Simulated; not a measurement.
A failed SCF run of ScRe2

ScRe2 is taken in the coordinates of a database entry, unrelaxed (space group P6_3/mmc), 12 atoms in the cell. Forces or pressure are large there, so the entry is far from the computed equilibrium and may be faulty or of a sample under other conditions. Source: COD entry 1522214, which need not be the ambient phase.

Level of theory: DFT, PBE, PAW, plane waves, scalar-relativistic (development build ahead of 0.2.0).

```yaml
crystal:
  lattice:
    - [5.27100004, 0.0, 0.0]
    - [-2.63550002, 4.56481994, 0.0]
    - [0.0, 0.0, 8.592]
  atoms:
    - { symbol: Re, position: [0.0, 0.0, 0.0] }
    - { symbol: Re, position: [0.0, 0.0, 0.5] }
    - { symbol: Sc, position: [0.33333333, 0.66666667, 0.063] }
    - { symbol: Sc, position: [0.66666667, 0.33333333, 0.563] }
    - { symbol: Sc, position: [0.33333333, 0.66666667, 0.437] }
    - { symbol: Sc, position: [0.66666667, 0.33333333, 0.937] }
    - { symbol: Re, position: [0.833, 0.666, 0.25] }
    - { symbol: Re, position: [0.167, 0.833, 0.75] }
    - { symbol: Re, position: [0.334, 0.167, 0.25] }
    - { symbol: Re, position: [0.167, 0.334, 0.75] }
    - { symbol: Re, position: [0.833, 0.167, 0.25] }
    - { symbol: Re, position: [0.666, 0.833, 0.75] }
hamiltonian:
  xc: pbe
  pseudopotentials: { kind: paw }
basis:
  ecutwfc: 420
kpoints:
  mp_grid: { grid: [5, 5, 3] }
scf:
  occupations: { method: fermi_dirac, width: 0.1 }
  lower_state_search: "off"
  algorithm: density_mixing
  max_iter: 70
  mixing: { algorithm: anderson, ndim: 1, beta: 0.05, preconditioner: none }
output:
  forces: true
  stress: true
```

The starting density is a sum of atomic densities corrected by a trained network, so it is already close to self-consistency.

The run was started with:
```sh
dft run input.yaml --threads 2 --pin off --max-ram 5120MiB --backend cpu --events-out ev --progress --plain --runs-dir out
```

It took 29 s on 2 threads of Arm Neoverse V1, with other jobs on the host, peak memory 0.57 GiB.

| iteration | Harris–Foulkes energy + 95492 (eV) | density residual (eV) |
| --- | --- | --- |
| 1 | 0.1048 | 3.27e-01 |
| 2 | 0.1272 | 1.44e-01 |
| 3 | 0.1374 | 7.10e-02 |
| 4 | 0.1422 | 4.06e-02 |
| 5 | 0.1448 | 2.68e-02 |
| 6 | 0.1463 | 1.96e-02 |
| 7 | 0.1474 | 1.53e-02 |
| 14 | 0.1504 | 4.43e-03 |
| 20 | 0.1510 | 1.80e-03 |
| 26 | 0.1512 | 7.94e-04 |
| 32 | 0.1513 | 3.70e-04 |
| 39 | 0.1512 | 1.60e-04 |
| 45 | 0.1509 | 8.06e-05 |
| 51 | 0.1509 | 4.13e-05 |
| 57 | 0.1509 | 2.15e-05 |
| 64 | 0.1509 | 1.02e-05 |
| 66 | 0.1509 | 8.21e-06 |
| 67 | 0.1509 | 7.38e-06 |
| 68 | 0.1509 | 6.64e-06 |
| 69 | 0.1509 | 5.98e-06 |
| 70 | 0.1509 | 5.38e-06 |

The run ends with: did not converge after 70 iterations: dr2 = 5.38e-6 (threshold 1.00e-7), under the density mixer `anderson` [...]

Q: What is going wrong, and which changes make it converge?

A: The residual is still falling at the end, but too slowly: by 4.8 decades in 70 iterations (from 3.3e-01 to 5.4e-06 eV); the run has run out of iterations. The setting at fault is “linear mixing, β 0.05, no preconditioner”: with the default settings (MSR1 mixing, preconditioner Kerker) the same cell converges in 7 iterations, with no gap on the k-mesh. With simple mixing and a small β each step removes only a small part of the error. Changes that cure it: mixing history raised to 8 (13 iterations); iteration limit raised to 200 (109 iterations). No help: β raised to 0.5 (cycles, last residual 8e+03 eV); Kerker preconditioner added (still too slow, last residual 6e-04 eV).
